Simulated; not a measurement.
A calculation with the unnamed code. Plane-wave DFT: an element X is put into a periodic supercell of the crystal below and the atoms relax. X is one of the candidates, and is told by the neutral defect's formation energy over the elements (uncorrected), its moments where the run had spin, and its relaxed neighbours, eight at most.

```
cell
1.0
    -1.8844    1.8844    4.7792
     1.8844   -1.8844    4.7792
     1.8844    1.8844   -4.7792
Ti O
2 4
Direct
  0.0000 0.0000 0.0000
  0.7500 0.2500 0.5000
  0.9574 0.4574 0.5000
  0.2074 0.2074 0.0000
  0.5426 0.0426 0.5000
  0.7926 0.7926 0.0000
```

- host atoms in supercell: 30
- functional: PBEsol
- wave cutoff: 420 eV
- k mesh: 2, 2, 2
- k shift: 0.5, 0.5, 0.5 mesh steps
- gaussian smearing: 0.02 eV
- start displacement: 0 angstrom
- electrons started on: no chosen atoms
- candidate elements: N, Na, Mg, S, Se, Hf
- found formation energy: -0.811 eV
- found largest move from host sites: 0.104 angstrom

| supercell vector | supercell times a (host cell vectors) | supercell times b (host cell vectors) | supercell times c (host cell vectors) |
| --- | --- | --- | --- |
| A | 0 | -2 | -1 |
| B | -1 | 0 | -2 |
| C | 2 | 1 | 2 |

| change element | change kind | change place a (host cell vectors) | change place b (host cell vectors) | change place c (host cell vectors) |
| --- | --- | --- | --- | --- |
| X | on Ti | 1 | 0 | 0 |

```csv
found neighbour element,found neighbour distance (angstrom)
O,2.01
O,2.01
O,2.01
O,2.01
O,2.086
O,2.086
```

Which element is X?

Hf.

Caveats: the atoms kept the symmetry of the start, so a distorted state could lie lower; the supercell is small.

Run times: 4 timed runs behind this (inputs of 6 to 30 atoms) took 2.3 to 38 s of wall time each, on 8 threads of Arm Neoverse V1. Of these: PBEsol single point (30 atoms), 2.3 s; PBEsol cell relaxation (6 atoms), 14 s; PBEsol relaxation (30 atoms), 38 s. Launch command: `dft run input.yaml --threads 8 --pin off --max-ram 16384MiB --backend cpu --events-out ev --progress --plain --runs-dir out`. The times give a sense of scale, and aren't a controlled comparison. The machines were shared with other jobs. The program was a development build.
